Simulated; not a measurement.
Structure relaxation of ScRu₃C

Computed with an electronic-structure code, DFT PBE, scalar-relativistic, plane waves, PAW.

The start is a database structure of ScRu₃C, space group Pm-3m (No. 221).

Input of the last, converged step (default PAW datasets):

```yaml
crystal:
  lattice:
    - [4.06130662, 0.0, 0.0]
    - [0.0, 4.06130662, 0.0]
    - [0.0, 0.0, 4.06130662]
  atoms:
    - { symbol: Sc, position: [0.0, 0.0, 0.0] }
    - { symbol: Ru, position: [0.0, 0.5, 0.5] }
    - { symbol: Ru, position: [0.5, 0.0, 0.5] }
    - { symbol: Ru, position: [0.5, 0.5, 0.0] }
    - { symbol: C, position: [0.5, 0.5, 0.5] }
basis:
  ecutwfc: 420
kpoints:
  mp_grid: { grid: [10, 10, 10] }
hamiltonian:
  xc: pbe
scf:
  occupations: { method: gaussian, width: 0.1 }
output:
  forces: true
  stress: true
  eigenvalues: true
  write_density: true
  write_potential: true
  elf: true
  volumetric_format: npy
relax:
  adjacent_minimum: "off"
  f_tol: 0.01
  max_steps: 80
  cell: { stress_tol: 0.05 }
```

Launched as:

```bash
dft run input.yaml --threads 1 --pin off --max-ram 2560MiB --backend cpu --events-out ev --progress --plain --runs-dir out
```

It took 28 s on 1 thread of Oxide Virtual Turin-like Processor (Zen 5), with other jobs on the host, peak memory 0.48 GiB.

End of the output:

```
SCF converged after 6 iterations
Free energy (F): -20024.170468 eV
Harris-Foulkes:  -20024.170468 eV  (|F-HF|=3.64e-12)
Internal energy: -20024.155294 eV  (E = F + TS)
E sigma→0 (E₀):  -20024.162881 eV
Entropy (-TS):   -0.015174 eV (-3.035 meV/atom)
Fermi energy:    18.188867 eV
--- Per-component energies (eV) ---
  E_band       = -413.986173
  E_kinetic    = 1896.405941
  E_local      = -5253.445930  (includes V_loc(G=0)·N_el)
  E_nonlocal   = 1139.850528
  E_hartree    = 1749.729666
  E_xc         = -725.468051
  E_vxc        = -908.321604  (∫ρ·V_xc dr)
  E_paw        = -11437.186643  (= ΣΔE_a)
  E_vpaw       = -787.933908  (= ΣTr[D̂ρ^β])
  E_aug_tail   = -0.000549  (compensation charges beyond the density's cutoff)
  E_ewald      = -7394.040255
  E_smearing   = -0.015174  (= −TS)
  E_closure    =  0.000000  (closes the sum)
  Σ components = -20024.170468   (vs F -20024.170468, Δ=0.00e0)
--- Forces (eV/Å), atoms counted from 1 ---
  atom   1  Sc     0.00000000     0.00000000     0.00000000
  atom   2  Ru     0.00000000     0.00000000     0.00000000
  atom   3  Ru     0.00000000     0.00000000     0.00000000
  atom   4  Ru     0.00000000     0.00000000     0.00000000
  atom   5  C      0.00000000     0.00000000     0.00000000
  max |Σ_I F_I| component: 8.20e-29 eV/Å
--- Stress (GPa, compression-positive) ---
       -0.012293       0.000000       0.000000
        0.000000      -0.012293       0.000000
        0.000000       0.000000      -0.012293
  P = ⅓ Tr σ = -0.0123 GPa (-0.123 kbar)
--- Relaxed structure (3 steps of the walk, 3 accepted, 1 SCFs on fresh bases) ---
  F+E_penalty+E_count = -20024.17046848 eV   max|allowed force component| = 1.182e-28 eV/Å   (the final SCF, on the basis selected at the relaxed cell)
  cell:  # Å, volume = 67.6744 Å³
    - [4.075130, 0.000000, 0.0]
    - [0.000000, 4.075130, 0.0]
    - [0.000000, 0.0, 4.075130]
  atoms:
    - { symbol: Sc, position: [0.000000, 0.000000, 0.000000] }
    - { symbol: Ru, position: [0.000000, 0.500000, 0.500000] }
    - { symbol: Ru, position: [0.500000, 0.000000, 0.500000] }
    - { symbol: Ru, position: [0.500000, 0.500000, 0.000000] }
    - { symbol: C, position: [0.500000, 0.500000, 0.500000] }
```

Total energies depend on the potentials used, so only differences within one code and one set of settings carry meaning.

The result has space group Pm-3m (No. 221). Sc has 12 Ru at 2.88 Å; around Ru lie 2 C at 2.04 Å; around C lie 6 Ru at 2.04 Å.

Against the elements it lies at -0.27 eV/atom. Energies over the elements count from the elements' standard structures at the same level, with no empirical corrections.

For metals, differences of a few meV/atom aren't resolved.

A structure relaxed within its symmetry needn't be a true minimum.